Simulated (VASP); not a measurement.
# AlAs, self-consistent run: which settings are enough?

AlAs, F-43m (no. 216), 2 atoms in the cell. PBE, spin-orbit coupling; PAW potentials As, Al (PBE set). VASP 6.6.1.

Wanted: levels at the zone centre within 0.01 eV.

What the run is for: levels.

Caution: the series after EDIFF ran at its loose choice, so their scatter is partly unfinished convergence.

Levels at the zone centre: counted from the valence top at that point.

POSCAR:
```
AlAs
1.0
    0.0000000000      2.8304000000      2.8304000000
    2.8304000000      0.0000000000      2.8304000000
    2.8304000000      2.8304000000      0.0000000000
As Al
1 1
Direct
    0.7500000000      0.7500000000      0.7500000000
    0.0000000000      0.0000000000      0.0000000000
```

The series start from Plane-wave cutoff (eV): 310; k-point mesh: 7 × 7 × 7; Precision mode (PREC): Accurate; Electronic threshold (eV): 1e-6; Bands in all (NBANDS): 28; Aspherical gradient terms in the spheres (LASPH): yes; Electronic algorithm: ALGO=Normal; Delay and inner steps: defaults; Support grid and gradient cutoff: ADDGRID=False GGA_COMPAT=False. Each series keeps the choices made before it, and each single choice may use up half of a tolerance.

## Plane-wave cutoff (eV)

| Plane-wave cutoff (eV) | Levels at the zone centre, largest deviation (eV) | SCF iterations | Time (s) |
|---|---|---|---|
| 240 | 0.005 | 13 | 11 |
| 280 | 0.001 | 13 | 14 |
| 310 | 0.001 | 13 | 15 |
| 360 | 0.000 | 13 | 31 |
| 430 | 0.000 | 13 | 32 |
| 540 (reference) | 0.000 | 13 | 40 |

Chosen: 240, the loosest value from which every tighter one stays within half of the tolerance.

## k-point mesh

| k-point mesh | Levels at the zone centre, largest deviation (eV) | SCF iterations | Time (s) |
|---|---|---|---|
| 2 × 2 × 2 | 0.030 | 13 | 3.8 |
| 3 × 3 × 3 | 0.015 | 13 | 4.3 |
| 4 × 4 × 4 | 0.006 | 13 | 5.5 |
| 5 × 5 × 5 | 0.003 | 13 | 6.7 |
| 6 × 6 × 6 | 0.001 | 13 | 9.1 |
| 7 × 7 × 7 | 0.001 | 13 | 11 |
| 9 × 9 × 9 | 0.000 | 13 | 18 |
| 11 × 11 × 11 (reference) | 0.000 | 13 | 28 |

Chosen: 5 × 5 × 5.

## Precision mode (PREC)

| Precision mode (PREC) | Levels at the zone centre, largest deviation (eV) | SCF iterations | Time (s) |
|---|---|---|---|
| SingleN | 0.003 | 13 | 3.8 |
| Normal | 0.000 | 13 | 4.0 |
| Accurate (reference) | 0.000 | 13 | 6.7 |

Chosen: SingleN.

## Electronic threshold (eV)

| Electronic threshold (eV) | Levels at the zone centre, largest deviation (eV) | SCF iterations | Time (s) |
|---|---|---|---|
| 0.001 | 0.003 | 8 | 2.5 |
| 0.0001 | 0.004 | 10 | 3.1 |
| 1e-5 | 0.000 | 12 | 3.7 |
| 1e-6 | 0.000 | 13 | 3.8 |
| 1e-7 | 0.000 | 14 | 4.7 |
| 1e-8 (reference) | 0.000 | 15 | 4.2 |

Chosen: 0.001.

## Bands in all (NBANDS)

| Bands in all (NBANDS) | Levels at the zone centre, largest deviation (eV) | SCF iterations | Time (s) |
|---|---|---|---|
| 10 | 0.001 | 8 | 1.9 |
| 12 | 0.001 | 8 | 1.8 |
| 16 | 0.000 | 8 | 2.0 |
| 20 | 0.001 | 8 | 2.1 |
| 28 | 0.001 | 8 | 2.5 |
| 48 (reference) | 0.000 | 9 | 4.2 |

Chosen: 10.

## Aspherical gradient terms in the spheres (LASPH)

| Aspherical gradient terms in the spheres (LASPH) | Levels at the zone centre, largest deviation (eV) | SCF iterations | Time (s) |
|---|---|---|---|
| yes | 0.000 | 8 | 1.9 |
| no | 0.001 | 8 | 1.3 |

Chosen: yes; no would be accurate enough too and is faster here.

## Electronic algorithm

| Electronic algorithm | Levels at the zone centre, largest deviation (eV) | SCF iterations | Time (s) |
|---|---|---|---|
| ALGO=Normal | 0.000 | 8 | 1.9 |
| ALGO=Fast | 0.007 | 10 | 2.2 |
| ALGO=VeryFast | 0.003 | 15 | 2.2 |
| ALGO=All ISEARCH=1 | 0.006 | 10 | 2.7 |
| ALGO=All ISEARCH=0 | 0.006 | 10 | 3.2 |
| ALGO=Damped TIME=0.4 | 0.008 | 15 | 3.0 |
| ALGO=Damped TIME=0.1 | 0.025 | 21 | 3.9 |

Chosen: ALGO=Normal; no other choice that stays within half of the tolerance saves 30 % of the time.

All of these runs have EDIFF = 0.001, as chosen above, so part of the differences may be unfinished self-consistency or another electronic state.

## Delay and inner steps

| Delay and inner steps | Levels at the zone centre, largest deviation (eV) | SCF iterations | Time (s) |
|---|---|---|---|
| defaults | 0.000 | 8 | 1.9 |
| NELMDL=-2 | 0.003 | 7 | 1.9 |
| NELMDL=-8 | 0.000 | 11 | 1.8 |
| NELMDL=-12 | 0.000 | 15 | 1.9 |
| NRMM=2 | 0.001 | 8 | 1.7 |
| NRMM=6 | 0.000 | 8 | 1.7 |
| WEIMIN=0.001 | 0.000 | 8 | 1.7 |

Chosen: defaults.

## Support grid and gradient cutoff

| Support grid and gradient cutoff | Levels at the zone centre, largest deviation (eV) | SCF iterations | Time (s) |
|---|---|---|---|
| ADDGRID=False GGA_COMPAT=False | 0.000 | 8 | 1.9 |
| ADDGRID=True GGA_COMPAT=False | 0.000 | 8 | 1.8 |
| ADDGRID=False GGA_COMPAT=True | 0.002 | 8 | 1.7 |

Chosen: ADDGRID=False GGA_COMPAT=False.

## All choices together

| Input | Levels at the zone centre, largest deviation (eV) | Time (s) |
|---|---|---|
| the program's defaults (naive) | 0.015 | 1.6 |
| chosen settings | 0.010 | 1.9 |
| reference settings throughout | 0.000 | 204 |

The tolerance is met.

Values of the reference run: Levels at the zone centre: 0, 0, 0, 0, 1.965, 1.965 eV from the valence top at Gamma.

## The input

INCAR:
```
GGA      = PE             # functional
LSORBIT  = True           # spin-orbit coupling
MAGMOM   = 0 0 0 0 0 0    # initial moments
LORBIT   = 11             # projections on sites
ISMEAR   = 0              # smearing method
SIGMA    = 0.03           # smearing width, eV
LWAVE    = False          # write WAVECAR
LCHARG   = False          # write CHGCAR
ISIF     = 2              # what is computed and relaxed
PREC     = SingleN        # precision mode
LASPH    = True           # aspherical terms in the spheres
LREAL    = False          # projectors in reciprocal space
ALGO     = Normal         # electronic algorithm
EDIFF    = 0.001          # SCF threshold, eV
NELM     = 200            # most SCF steps
GGA_COMPAT= False        
ENCUT    = 240            # plane-wave cutoff, eV
EFERMI   = MIDGAP       
NBANDS   = 10             # bands
ADDGRID  = False         
```

KPOINTS:
```
Automatic mesh
0
Gamma
  5 5 5
  0 0 0
```

Commands:
```
cat potpaw_PBE.64/As/POTCAR potpaw_PBE.64/Al/POTCAR > POTCAR
mpirun -np 1 vasp_ncl > vasp.out
```

The chosen input took VASP 6.6.1 1.9 s on 1 core (Intel Xeon 6975P-C (Granite Rapids)), a shared host.
